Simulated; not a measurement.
# PbSe (Clausthalite): band structure with r2SCAN

**Measured values to compare with.**

A printed reference work, monograph reports, for a bulk crystal of PbSe at 300 K: band gap 0.28 eV (direct).

Crystal: PbSe (Clausthalite).

```
Pb Se
1.0
     0.00000    3.06065    3.06065
     3.06065    0.00000    3.06065
     3.06065    3.06065    0.00000
Pb Se
1 1
Direct
  0.00000 0.00000 0.00000
  0.50000 0.50000 0.50000
```

```
Program             : unnamed code
Task                : band structure
Functional          : r2SCAN
Potentials or basis : all-electron LAPW, scalar-relativistic
Cutoff              : 188 eV (chosen from the basis error)
Basis error allowed : 0.001 eV/atom
k mesh              : 8 × 8 × 8
Occupations         : fermi-dirac, width 0.05 eV
Spin                : no spin polarisation
```

* Pressure: 1.5 GPa
* Band gap on the k mesh: 0.58 eV, direct
* Band gap along the path: 0.58 eV, direct

Levels at the corners of the path, in eV from the valence-band top:
| point | band 27 | band 28 | band 29 | band 30 | band 31 | band 32 | band 33 | band 34 |
| --- | --- | --- | --- | --- | --- | --- | --- | --- |
| Γ | -6.34 | -2.04 | -2.04 | -2.04 | 5.03 | 5.03 | 5.03 | 6.95 |
| X | -7.54 | -5.17 | -3.41 | -3.41 | 4.01 | 5.99 | 5.99 | 6.47 |
| W | -8.23 | -4.40 | -4.40 | -0.89 | 2.16 | 5.29 | 5.29 | 8.18 |
| K | -8.26 | -4.75 | -2.88 | -2.48 | 3.69 | 4.29 | 5.81 | 6.22 |
| Γ | -6.34 | -2.04 | -2.04 | -2.04 | 5.03 | 5.03 | 5.03 | 6.95 |
| L | -9.07 | -1.62 | -1.62 | 0.00 | 0.58 | 1.91 | 1.91 | 9.08 |
| U | -8.26 | -4.75 | -2.88 | -2.48 | 3.69 | 4.29 | 5.81 | 6.22 |
| W | -8.23 | -4.40 | -4.40 | -0.89 | 2.16 | 5.29 | 5.29 | 8.18 |

Wall time 20 s on 1 thread of Arm Neoverse V1, on a shared host, peak memory 0.36 GiB.

Measured gap of PbSe: 0.28 eV (direct; 300 K; a printed reference work, monograph). This calculation gives 0.58 eV (+0.30 eV). 2 values of this kind are on record (0.15 to 0.28 eV); this one was drawn at random. Spin-orbit coupling on Pb, Se is left out. The value is that of r2SCAN, without temperature or zero-point motion.

Caveat: spin-orbit coupling is left out, which as a rule narrows the gap of such compounds by several tenths of an eV.
